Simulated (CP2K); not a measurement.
Crystal: PbO (Litharge).

```
Pb O
1.0
     3.99000    0.00000    0.00000
     0.00000    3.99000    0.00000
     0.00000    0.00000    5.01000
Pb O
2 2
Direct
  0.50000 0.00000 0.76000
  0.00000 0.50000 0.24000
  0.50000 0.50000 0.00000
  0.00000 0.00000 0.00000
```

Base run:

- Program: CP2K 2026.2
- Functional: PBEsol
- Potentials or basis: GTH_POTENTIALS Pb GTH-PBE-q4, O GTH-PBE-q6; DZVP-MOLOPT-SR-GTH basis
- Density cutoff: 8163 eV
- k mesh: 7 × 7 × 6
- Occupations: fermi-dirac, width 0.05 eV
- Spin: no spin polarisation

Its results: band gap on the k mesh 1.20 eV, indirect (least direct gap 2.09 eV); pressure 2.2 GPa; largest force 0.020 eV/Å.

**Question.** The run is repeated on the same cell with these changes: functional from PBEsol to PBE. What comes out?

**Answer.** Band gap on the k mesh 1.30 eV, indirect (least direct gap 2.14 eV); pressure 3.7 GPa; largest force 0.019 eV/Å.

PBE binds less tightly than PBEsol, so the same cell stands under more pressure.

Caveats: spin-orbit coupling is left out, which as a rule narrows the gap of such compounds by several tenths of an eV; the mesh misses the band edges, which the band path finds closer together; the basis of atomic orbitals isn't converged, which shifts pressures, moduli and gaps; the potentials were made for another functional, which shifts forces and pressure (some runs).

Wall time of the runs with 4 atoms in the input: PBE band structure, 21 s; PBEsol band structure, 21 s. They ran on one thread of Arm Neoverse V1. Launch command: `OMP_NUM_THREADS=1 cp2k.psmp -i pbo_bands.inp -o pbo_bands.out`. The times give a sense of scale, and aren't a controlled comparison. The hosts were shared with other jobs.
